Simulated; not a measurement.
# Notes on SeBr

```yaml
crystal:
  lattice:
    - [-14.13837, 0.00000, 0.00000]
    - [0.00000, -3.38863, 2.66759]
    - [0.00000, 3.38863, 2.66759]
  atoms:
    - { symbol: Br, position: [0.83361, 0.93890, 0.06110] }
    - { symbol: Br, position: [0.16639, 0.06110, 0.93890] }
    - { symbol: Br, position: [0.66639, 0.43890, 0.56110] }
    - { symbol: Br, position: [0.33361, 0.56110, 0.43890] }
    - { symbol: Se, position: [0.94816, 0.18490, 0.44030] }
    - { symbol: Se, position: [0.05184, 0.44030, 0.18490] }
    - { symbol: Se, position: [0.55184, 0.68490, 0.94030] }
    - { symbol: Se, position: [0.44816, 0.94030, 0.68490] }
```

Single point with PBE, no spin polarisation. Cutoff 420 eV, PAW datasets, 2×6×6 Γ-centred k mesh, fermi-dirac filling (width 0.1 eV).

**Question.** How is the charge shared?

**Answer.** Bader charges in e: Se +0.21, Br -0.21. In the mean Se gives up most and Br takes most.

**Question.** Is it stable against the elements?

**Answer.** -0.07 eV an atom against the elements' usual phases (free molecules for gases, crystals otherwise, with no correction for O₂ or N₂), so it is bound against them; other compounds may still compete. Relaxing would lower it.

**Question.** What does the stress say?

**Answer.** The pressure is 2.0 GPa (compression positive), so with the atoms held at these fractions the cell would first expand. The principal stresses 1.3, 1.9, 2.9 GPa differ, so its shape would change too.

**Question.** Is there a gap, and of what kind?

**Answer.** The gap is 1.64 eV, indirect (the least direct gap found is 1.77 eV).

**Question.** Describe some of the short contacts.

**Answer.** Se–Se at 2.27 Å: least valence density 0.78 e/Å³ and ELF 0.70 there, a shared, covalent-like contact. Both are smooth PAW fields, read partly inside the augmentation spheres.

**Question.** Where is the largest force?

**Answer.** The largest is on Br2 (and as large on other atoms): 0.48 eV/Å, components (-0.37, 0.06, -0.30). It makes 172° with the line to a nearest neighbour, Se6 at 2.37 Å, pointing away from it.

**Question.** What is the character of the valence top and the conduction bottom?

**Answer.** Within 0.7 eV of the edges, the states project mainly on Se p (50 %) and Br p (47 %) below the gap and on Se p (55 %) and Br p (37 %) above it.

Origin: a database entry at a rescaled volume.

Timing: the run behind this (8 atoms in its input) took 3 min on one thread (processor not recorded). The program was a development build.
